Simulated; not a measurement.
Relaxed bulk C:

```
C
1.0
     0.00000    2.12940    3.69132
     1.22943    0.00000    3.69132
     1.22943    2.12940    0.00000
C
2
Direct
  0.16670 0.83330 0.16670
  0.83330 0.16670 0.83330
```

Miller indices refer to the conventional cell of Fmmm (No. 69), a = 2.459 Å, b = 4.259 Å, c = 7.383 Å, α = 90.00°, β = 90.00°, γ = 90.00°. The bulk's gap is 0.00 eV.

The (001) slab of 4 planes, 11.1 Å thick with 15 Å of vacuum as cut; outer planes C (top) and C (bottom).

Level of theory: DFT PBEsol, scalar-relativistic, plane waves, PAW. Plane waves to 420 eV, a k mesh through Γ of 12×12×1 on the computed 8-atom cell and Gaussian smearing (0.05 eV); no spin polarisation. The cell repeats along c with a dipole correction in the vacuum.

The surface energy is small: either the cut is weakly bound (this functional has no dispersion correction), or the bulk reference is not the lowest structure.

With the atoms at the bulk's places:

| Item | Value |
| --- | --- |
| Surface energy (mean of both faces) | 0.04 J/m² |
| Gap of the slab on the mesh | 0.08 eV |
| Bulk valence band top under the vacuum level | 4.31 eV |
| Bulk conduction band bottom under the vacuum level | 4.31 eV |

Problem. What changes when all atoms relax within this surface cell and its symmetry?

Solution. The energy changes by under 0.001 J/m² a face. No atom moved: the forces on the slab as cut lay under the relaxation's threshold already, so smaller changes of the spacings aren't resolved.

For the relaxed slab, the surface energy (mean of both faces) is 0.04 J/m². The gap of the slab on the mesh is 0.08 eV, the bulk valence band top under the vacuum level is 4.31 eV and the bulk conduction band bottom under the vacuum level is 4.31 eV.

```tsv
plane (bottom to top)	atoms	spacing to next, bulk (Å)	relaxed (Å)	change (%)
1	C2	3.691	3.691	0.0
2	C2	3.691	3.691	0.0
3	C2	3.691	3.691	0.0
4	C2
```

The smearing is narrow for a metal on this mesh. Gaps are read on the k points sampled, so a band crossing between them can be missed.

The reference crystal is a form of C, which isn't its usual structure.

Wall-clock times, where recorded: PBEsol cell relaxation (2 atoms), 7.2 s; PBEsol single point (2 runs, 2 to 8 atoms), 4.8 to 14 s each; PBEsol relaxation (8 atoms), 27 s. They ran on one thread of Intel Xeon Platinum 8375C (Ice Lake) or Intel Xeon Platinum 8488C (Sapphire Rapids). Launch command: `dft run input.yaml --threads 1 --pin off --max-ram 2560MiB --backend cpu --events-out ev --progress --plain --runs-dir out`. This isn't a like-for-like benchmark. The hosts were shared with other jobs. The program was a development build.
